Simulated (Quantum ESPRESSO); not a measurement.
# VS2 under changes of volume

One of the cells (18.310 Å³/atom); the others are scaled copies at fixed shape and fractional positions:

```xyz
3
Lattice="3.2697 0.0000 0.0000 -1.6348 2.8316 0.0000 0.0000 0.0000 5.9331" Properties=species:S:1:pos:R:3 pbc="T T T"
V     0.0000    0.0000    0.0000
S     0.0000    1.8877    1.4202
S     1.6348    0.9439    4.5128
```

The cell is a database's computed one.

| Property | Result |
| --- | --- |
| Program | Quantum ESPRESSO 7.5 |
| Functional | PBE |
| Potentials or basis | PseudoDojo 0.4.1 SR PBE standard |
| Cutoff | 1143 eV |
| Density cutoff | 4572 eV |
| k mesh | 8 × 8 × 4 |
| Occupations | fermi-dirac, width 0.05 eV |
| Spin | collinear spin, ferromagnetic start |
| Starting moments | [2.0, 0.0, 0.0] μB |

```csv
volume (Å³/atom),energy over the lowest point (meV/atom),pressure (GPa),moment (μB per cell),largest force (eV/Å)
17.212,?,?,?,?
17.578,6.91,3.7,0.67,0.693
17.944,1.06,1.5,0.72,0.415
18.310,0.00,-0.5,0.77,0.154
18.677,3.12,-2.2,0.82,0.090
19.043,9.97,-3.7,0.87,0.319
19.409,19.95,-5.0,0.94,0.534
```

Problem. What does the run at 17.212 Å³/atom give?

Solution. Energy over the lowest point 18.12 meV/atom; pressure 6.2 GPa; moment 0.63 μB per cell; largest force 0.990 eV/Å.

Worked out: A Birch-Murnaghan fit of order 3 (a polynomial in V^(-2/3)) to the other rows has its minimum at 18.21 Å³/atom with B0 = V·E''(V) = 95 GPa and B' = 5.7 at fixed shape and positions, which overstates the stiffness. It gives 18.25 meV/atom at 17.212 Å³/atom, against the run's 18.12, and -dE/dV = 6.3 GPa, against 6.2. A parabola through the other rows of the moment, of slope 0.11 μB per Å³/atom there, extrapolates to 0.63 μB, against the run's 0.63.

Energies are extrapolated to zero smearing.

Caveats: this functional lacks dispersion, which binds the layers, so the pressure and a relaxed spacing across them are unreliable.

Timing: 7 timed runs behind this (PBE single point; inputs of 3 atoms) needed 2.1 to 2.5 min of wall time each (median 2.4 min), on one thread of Arm Neoverse V2. Launch command: `OMP_NUM_THREADS=1 pw.x -in pw.in > pw.out`. The hosts were shared, so the times are rough.
